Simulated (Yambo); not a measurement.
# AlAs (F-43m) in Yambo: further runs, part 2 of 2

Yambo 5.3.0.

## 6. Energy-loss spectrum, PBE

eels6.in reads:

```
optics
chi
Chimod= "HARTREE"
% BndsRnXd
 1 | 39 |
%
NGsBlkXd= 3 Ry
% LongDrXd
 1 | 1 | 1 |
%
% QpntsRXd
 8 | 8 |
%
% EnRngeXd
 0 | 50 | eV
%
% DmRngeXd
 0.3 | 0.3 | eV
%
ETStpsXd= 250
```

scf.in reads:

```
&CONTROL
  calculation = 'scf'
  prefix = 'pwscf'
  outdir = './tmp'
  pseudo_dir = './pseudo'
/
&SYSTEM
  ibrav = 0
  nat = 2
  ntyp = 2
  ecutwfc = 84
  nbnd = 15
  occupations = 'smearing'
  smearing = 'fd'
  degauss = 0.00367493
  force_symmorphic = .true.
/
&ELECTRONS
  conv_thr = 4d-10
  electron_maxstep = 120
  mixing_beta = 0.5
/
ATOMIC_SPECIES
As    74.9216 As.upf
Al    26.9815 Al.upf
CELL_PARAMETERS angstrom
   0.0000000000    2.8304000000    2.8304000000
   2.8304000000    0.0000000000    2.8304000000
   2.8304000000    2.8304000000    0.0000000000
ATOMIC_POSITIONS crystal
As     0.7500000000    0.7500000000    0.7500000000
Al     0.0000000000    0.0000000000    0.0000000000
K_POINTS automatic
12 12 12 0 0 0
```

nscf.in reads:

```
&CONTROL
  calculation = 'nscf'
  prefix = 'pwscf'
  outdir = './tmp'
  pseudo_dir = './pseudo'
/
&SYSTEM
  ibrav = 0
  nat = 2
  ntyp = 2
  ecutwfc = 84
  nbnd = 39
  occupations = 'fixed'
  force_symmorphic = .true.
/
&ELECTRONS
  conv_thr = 1d-08
  diago_full_acc = .true.
  diago_thr_init = 1d-06
/
ATOMIC_SPECIES
As    74.9216 As.upf
Al    26.9815 Al.upf
CELL_PARAMETERS angstrom
   0.0000000000    2.8304000000    2.8304000000
   2.8304000000    0.0000000000    2.8304000000
   2.8304000000    2.8304000000    0.0000000000
ATOMIC_POSITIONS crystal
As     0.7500000000    0.7500000000    0.7500000000
Al     0.0000000000    0.0000000000    0.0000000000
K_POINTS automatic
12 12 12 0 0 0
```

Potentials or basis: PseudoDojo 0.4.1 SR PBE standard.

Run with:

```sh
$ OMP_NUM_THREADS=1 pw.x -in scf.in > scf.out
$ OMP_NUM_THREADS=1 pw.x -in nscf.in > nscf.out
$ cd tmp/pwscf.save; p2y; mv SAVE ../..; cd ../..
$ OMP_NUM_THREADS=1 yambo
$ OMP_NUM_THREADS=1 yambo -F eels6.in -J eels6 -C eels6_out
```

Yambo's report:

```text
[... sections 02.01 to 02.04 as in the set-up run ...]

  [02.05] Energies & Occupations
  ==============================

  [X] === General ===
  [X] Electronic Temperature                        :  0.000000  0.000000 [eV K]
  [X] Bosonic    Temperature                        :  0.000000  0.000000 [eV K]
  [X] Finite Temperature mode                       : no
  [X] El. density                                   :  0.39692E+24 [cm-3]
  [X] Fermi Level                                   :  6.499197 [eV]

  [X] === Gaps and Widths ===
  [X] Conduction Band Min                           :  1.440049 [eV]
  [X] Valence Band Max                              :  0.000000 [eV]
  [X] Filled Bands                                  :   9
  [X] Empty Bands                                   :   10   39
  [X] Direct Gap                                    :  2.046153 [eV]
  [X] Direct Gap localized at k                     :  1
  [X] Indirect Gap                                  :  1.440049 [eV]
  [X] Indirect Gap between kpts                     :    1   43
  [X] Last valence band width                       :  2.820445 [eV]
  [X] 1st conduction band width                     :  2.891902 [eV]

 [03] Transferred momenta grid and indexing
 ==========================================

 IBZ Q-points                                      :   72
 BZ  Q-points                                      :  1728

 K/Q-points units:
 rlu = crystal or reduced units; cc = cartesian coordinates; iku = interal k-units

 Q [ 1]         [rlu]:  0.000000  0.000000  0.000000
 Q [ 2]         [rlu]:  0.29508E-17  0.29508E-17  0.83333E-01
 Q [ 3]         [rlu]:  0.59016E-17  0.59016E-17  0.16667
 Q [ 4]         [rlu]:  0.81056E-17  0.81056E-17  0.25000
 Q [ 5]         [rlu]:  0.11803E-16  0.11803E-16  0.33333
 Q [ 6]         [rlu]:  0.12939E-18  0.12939E-18  0.41667
 Q [ 7]         [rlu]: -0.16211E-16 -0.16211E-16 -0.50000
 Q [ 8]         [rlu]:  0.32408E-17  0.83333E-01  0.83333E-01
 Q [ 9]         [rlu]:  0.21703E-16  0.83333E-01  0.16667
 Q [10]         [rlu]: -0.59122E-17  0.83333E-01  0.25000
 Q [11]         [rlu]:  0.81056E-17  0.83333E-01  0.33333
 Q [12]         [rlu]: -0.35452E-16  0.83333E-01  0.41667
 Q [13]         [rlu]: -0.16383E-16  0.83333E-01  0.50000
 Q [14]         [rlu]:  0.30122E-18  0.83333E-01 -0.41667
 Q [15]         [rlu]:  0.11114E-16  0.83333E-01 -0.33333
[... 33 lines left out ...]
 Q [49]         [rlu]:  0.083333  0.250000  0.333333
 Q [50]         [rlu]:  0.083333  0.250000  0.416667

 Remaining 22 points informations can be written running with -fatlog

 [04] Optics
 ===========

 [WF-X loader] Normalization (few states)  min/max  :  0.45278E-17   1.0000

 [X-CG] R(p) Tot o/o(of R):    39720   466560      100
```

o-eels6.eel_q8_inv_rpa_dyson:

```text
# Electron Energy Loss @ Q(8):  0.83333333E-01  0.16249455E-17 -0.16249455E-17 [iku]
#
# [ X ] Hartree size                              :   51
# [GEN] GF Energies                               : Perdew, Burke & Ernzerhof(X)+Perdew, Burke & Ernzerhof(C)
# [GEN] Green`s Function                          : T-ordered
#
#    E[1] [eV]          Im(eel)            Re(eel)            Im(eel_o)          Re(eel_o)
#
        0.000000           0.006634          -0.126487           0.006359          -0.111490
        0.200803           0.006656          -0.126280           0.006379          -0.111296
        0.401606           0.006723          -0.125657           0.006438          -0.110715
        0.602410           0.006836          -0.124613           0.006538          -0.109742
        0.803213           0.006999          -0.123138           0.006682          -0.108368
        1.004016           0.007216          -0.121220           0.006874          -0.106584
[... 242 lines left out ...]
        49.79920           0.066080          -1.094785           0.063446          -1.109886
        50.00000           0.060382          -1.097709           0.056813          -1.109050
#
```

Results:

| Property | Result |
| --- | --- |
| Band gap on the k mesh, mean-field level | 1.44 eV, indirect (least direct gap 2.05 eV) |
| Peak of the energy-loss function | 16.1 eV |

Energy-loss function at q = [0.0, 0.083333, 0.083333] (reciprocal lattice):
```csv
energy (eV),loss
0.0,0.007
2.2,0.011
4.4,0.056
6.4,0.123
8.6,0.234
10.8,0.445
13.1,1.128
15.3,2.601
17.5,2.079
19.5,1.067
21.7,0.495
23.9,0.321
26.1,0.235
28.3,0.143
30.5,0.075
32.5,0.052
34.7,0.044
36.9,0.050
39.2,0.076
41.4,0.073
43.6,0.073
45.6,0.073
47.8,0.062
50.0,0.060
```
